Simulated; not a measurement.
# Ge: preparing bulk and slab

This session takes Ge and sets out to cut and relax a (111) slab.

Program: an electronic-structure code. Level of theory: DFT PBE+D3(BJ), scalar-relativistic, plane waves, PAW. These are calculated values, not measurements.

1 further run of the same task is left out (set aside as unsound or not needed).

### 1 Starting point

Symmetry: Fd-3m, No. 227, cubic system. Conventional cell: a = 5.699 Å, b = 5.699 Å, c = 5.699 Å, α = 90.00°, β = 90.00°, γ = 90.00°. Around Ge (site symmetry -43m) lie 4 Ge at 2.47 Å.

Coordinates:

```
CELL_PARAMETERS angstrom
0.00000 2.84969 2.84969
2.84969 0.00000 2.84969
2.84969 2.84969 0.00000
ATOMIC_POSITIONS crystal
Ge 0.50000 0.50000 0.50000
Ge 0.75000 0.75000 0.75000
```

This cell was relaxed beforehand with the same method: volume 23.14 Å³/atom, gap on the mesh none (metal).

### 2 Cutting the slab

Miller indices refer to the conventional cell of the relaxed bulk, Fd-3m (No. 227): a = 5.699 Å, b = 5.699 Å, c = 5.699 Å, α = 90.00°, β = 90.00°, γ = 90.00°.

A (111) slab, 4.1 Å thick as cut, with 16 Å of vacuum, in a 2×2 surface cell; its outer planes are Ge (top) and Ge (bottom).

The slab as cut. Layers, bottom to top:

```csv
plane,atoms per cell,height over the lowest (Å)
1,Ge4,0.00
2,Ge4,0.82
3,Ge4,3.29
4,Ge4,4.11
```

### 3 Relaxing the clean slab

Input file input.yaml:

```yaml
crystal:
  lattice:
    - [8.0601468051, 0.0, 0.0]
    - [-4.0300734025, 6.9802918914, 0.0]
    - [0.0, 0.0, 20.1131764426]
  atoms:
    - { symbol: Ge, position: [0.6666666667, 0.3333333333, 0.397749208] }
    - { symbol: Ge, position: [0.6666666667, 0.8333333333, 0.397749208] }
    - { symbol: Ge, position: [0.1666666667, 0.3333333333, 0.397749208] }
    - { symbol: Ge, position: [0.1666666667, 0.8333333333, 0.397749208] }
    - { symbol: Ge, position: [0.5, 0.5, 0.4386495248] }
    - { symbol: Ge, position: [0.5, 0.0, 0.4386495248] }
    - { symbol: Ge, position: [0.0, 0.5, 0.4386495248] }
    - { symbol: Ge, position: [0.0, 0.0, 0.4386495248] }
    - { symbol: Ge, position: [0.0, 0.5, 0.5613504752] }
    - { symbol: Ge, position: [0.0, 0.0, 0.5613504752] }
    - { symbol: Ge, position: [0.5, 0.5, 0.5613504752] }
    - { symbol: Ge, position: [0.5, 0.0, 0.5613504752] }
    - { symbol: Ge, position: [0.8333333333, 0.6666666667, 0.602250792] }
    - { symbol: Ge, position: [0.8333333333, 0.1666666667, 0.602250792] }
    - { symbol: Ge, position: [0.3333333333, 0.6666666667, 0.602250792] }
    - { symbol: Ge, position: [0.3333333333, 0.1666666667, 0.602250792] }
basis:
  ecutwfc: 420
kpoints:
  mp_grid: { grid: [3, 3, 1] }
hamiltonian:
  xc: pbe
  dispersion: d3bj
scf:
  occupations: { method: gaussian, width: 0.1 }
output:
  forces: true
  eigenvalues: true
  write_density: true
  write_potential: true
  elf: true
  volumetric_format: npy
relax:
  adjacent_minimum: "off"
  f_tol: 0.03
  max_steps: 70
  constraints: [{ sites: [0, 1, 2, 3, 4, 5, 6, 7] }]
efield:
  axis: 3
  dipole_correction: true
  ramp_width: 0.04
```

On the command line:

```console
dft run input.yaml --threads 4 --pin off --max-ram 10240MiB --backend cpu --events-out ev --progress --plain --runs-dir out
```

Before running it: what results should come out? Wanted: clean slab: work function; clean slab: dipole along +c.

The runs gave:

```
                   quantity                                      value
  clean slab: work function  4.56 eV (top face), 4.61 eV (bottom face)
clean slab: dipole along +c                         0.015 e·Å per cell
```

**Sources of the measured values.**

The values are for bulk germanium in the cubic diamond structure (Fd-3m); all but the Raman line are taken from reference works and serve as general guides rather than fine tests. The room-temperature lattice constant is 0.5658 nm [5] and the density at 298 K is 5.3234 g/cm³ [6]; the two agree to within 0.1%. At room temperature the linear thermal expansion coefficient is 5.8 × 10⁻⁶ /K and the specific heat is 0.31 J/(g K) [7]. The room-temperature elastic constants are C11 = 1.289, C12 = 0.483 and C44 = 0.671, in units of 10¹² dyn/cm² [3]. Coherent inelastic neutron scattering at room temperature puts the zone-centre optical phonon at 9.02 ± 0.02 THz [1]. Micro-Raman scattering with 488 nm excitation gives 301 cm⁻¹ for the same mode in a bulk reference sample [8], which agrees within the neutron uncertainty. At X the neutron frequencies are 2.38 ± 0.02 THz (TA), 7.14 ± 0.02 THz (the degenerate LA/LO mode) and 8.17 ± 0.03 THz (TO) [1]. At L they are 1.87 ± 0.02 THz (TA), 6.63 ± 0.04 THz (LA), 7.27 ± 0.02 THz (the optical mode of L1 symmetry) and 8.55 ± 0.03 THz (TO) [1].

The fundamental gap is indirect, from Γ8 to L6, and magnetotransmission at 1.5 K gives 0.744 ± 0.001 eV [4]. The 1S indirect exciton, measured at 2.1 and 5.1 K, lies at 0.74046 ± 0.00003 eV [4], lower by the exciton binding energy of roughly 4 meV, so it is not itself the band gap. The direct gap at Γ, from magnetoabsorption, is 0.898 ± 0.001 eV at 1.5 K and 0.805 ± 0.001 eV at 293 K [4], a fall of 0.093 eV on warming. Electroreflectance at 10 K gives a valence-band spin-orbit splitting of 0.297 eV [4]. A static calculation without spin-orbit coupling misses the rise of the valence-band top by a third of this splitting, about 0.1 eV, as well as the zero-point lowering of the gaps, and both omissions make its gaps larger. The pressure coefficients are 5 × 10⁻⁶ eV cm²/kgf for the indirect gap and 12 × 10⁻⁶ eV cm²/kgf for the direct gap [9], or about 0.05 and 0.12 eV/GPa. The static dielectric constant at room temperature is 16.0 [7].

Cyclotron and magnetophonon resonance over 30–100 K give electron masses at the L minimum of 0.0807 ± 0.0008 m0 (transverse) and 1.57 ± 0.03 m0 (longitudinal) [2]. At 30 K the electron mass at Γ is 0.0380 ± 0.0005 m0 from piezomagnetoreflectance, and the split-off hole mass is 0.095 ± 0.007 m0 from piezomagnetoabsorption [2]. Cyclotron resonance at 4 K, with the field along [100], [110] and [111] in turn, gives heavy-hole masses of 0.284 ± 0.001, 0.352 ± 0.004 and 0.376 ± 0.001 m0, and light-hole masses of 0.0438 ± 0.0003, 0.0430 ± 0.0003 and 0.0426 ± 0.0002 m0 [2]. These hole masses describe orbits around the field direction, not the band curvature along it.

Sources

[1] a printed reference work, on heat capacities and phonon frequencies of group IV semiconductors
[2] a printed reference work, on effective masses and transport in group IV semiconductors
[3] a printed reference work, on silicon and semiconductor properties for mechanical sensors
[4] a printed reference work, on band gaps and excitons of Group IV semiconductors
[5] a printed reference work, on introduction to compound semiconductors and their properties
[6] a printed reference work, on unit conversions and silicon and germanium properties
[7] a printed reference work, on semiconductor property tables for germanium, silicon, gallium arsenide
[8] "Defect-free high Sn-content GeSn on insulator grown by rapid melting growth" (2016, doi:10.1038/srep38386)
[9] a printed reference work, on pressure dependence of semiconductor energy gaps

Wall-clock times: PBE+D3(BJ) cell relaxation (2 atoms), 4.9 s on 4 threads of Arm Neoverse V1; PBE+D3(BJ) relaxation (16 atoms), 39 s on 4 threads of Intel Xeon Platinum 8259CL (Skylake/Cascade Lake). Each time covers all that its run computed. The hosts were shared, so the times are rough. The program was a development build.
